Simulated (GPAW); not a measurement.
Runs of GPAW 26.7.0 on GaAs. Symmetry: P6_3mc, No. 186, hexagonal system. The conventional cell has a = 3.994 Å, b = 3.994 Å, c = 6.586 Å, α = 90.00°, β = 90.00°, γ = 120.00°. As (site symmetry 3m) is surrounded by 4 Ga at 2.45 to 2.46 Å. Around Ga (site symmetry 3m) lie 4 As at 2.45 to 2.46 Å. Measurements of this composition are mostly on another form, of space group No. 216.

```tsv
task	level	potentials or basis	spin	cell	band path	band points	data set	optimizer	fmax	gap on the mesh (eV)	pressure (GPa)	relaxed volume (Å³/atom)	largest force (eV/Å)
band structure	LDA	JTH PAW 2.0, LDA, pw	off	as given	GMKGALHA,LM,KH	60	As jth, Ga jth	-	-	0.23	-2.4	-	-
relaxation of cell and atoms	BP86+D3(BJ)	PAW data sets generated in the run's folder for this functional, pw	off	relaxed	-	-	-	BFGS	0.05 eV/Å	0.61	0.0	22.24	0.04
band structure	WC	PAW data sets generated in the run's folder for this functional, pw	SOC, no magnetisation	as given	GMKGALHA,LM,KH	80	-	-	-	(a)	(c)	-	0.02
relaxation of cell and atoms	RPBE+D4	the program's PAW data sets (release 1.2.1) made for this functional, pw	off	relaxed	-	-	-	BFGS	0.02 eV/Å	(b)	0.0	22.60	-
```

Alike in all rows: k mesh 6 × 6 × 3; cutoff (eV) 600; smearing fermi-dirac 0.05 eV.

Problem. Fill in the values left out.

Solution. (a) 0.29; (b) 0.70; (c) 0.7.

Caveats: the real-space grid changes only in steps as the cell moves (some runs); an odd mesh through Γ misses points on the zone boundary, where band edges often lie (some runs); the program truncates these outside data sets (some runs); spin-orbit coupling was added after a scalar SCF, so levels and gaps hold it while energy, forces, pressure and moments don't (some runs); this program's spin-orbit splittings come out too wide for heavy elements (some runs).

A k mesh can miss the band edges, and rows without SOC leave out spin-orbit coupling on As, Ga.

The runs don't all hold the same shells in valence.

Runs at the PBE level aren't shown here.

Wall-clock times with 4 atoms in the input: BP86+D3(BJ) cell relaxation, 48 s; WC band structure, 84 s; RPBE+D4 cell relaxation, 1.8 min; LDA band structure, 2.4 min. They ran on one thread of Arm Neoverse V1. The times give a sense of scale, and aren't a controlled comparison. The hosts were shared with other jobs.
